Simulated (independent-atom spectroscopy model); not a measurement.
Simulated for a thin specimen: atoms × partial cross section (first Born approximation, Dirac-Hartree-Slater continuum), single scattering, no white lines or giant resonances. The tabulated P 2p energy lies about 5 eV above that of elemental phosphorus, near the values of phosphates. Listed are K, p, d and f edges from 35 to 3200 eV; where a pair is split by more than 0.35 of the window only the lower edge is given, and overlap of windows is ignored. Conditions: 100 keV beam, collection semi-angle 20 mrad, window 200 eV.

Problem. Which composition gives this spectrum?

```
edge (eV)  relative intensity
      135               100.0
      402                 9.8
     1071                0.58
     2146               0.085
```

In this model the signal per atom, relative to the largest, is 1.00 for the peak at 135, 0.0489 for the peak at 402, 0.00581 for the peak at 1071.

A. NaP₄N₇
B. Na₂P₃N
C. Na₂PN₂
D. NaPN₂

Solution. D. Assignments: 135 P L2,3, 402 N K, 1071 Na K, 2146 P K. Intensity over signal per atom gives P 100.0/1.00 ≈ 100, N 9.8/0.0489 ≈ 200, Na 0.58/0.00581 ≈ 100, in the ratio 1 : 2 : 1.
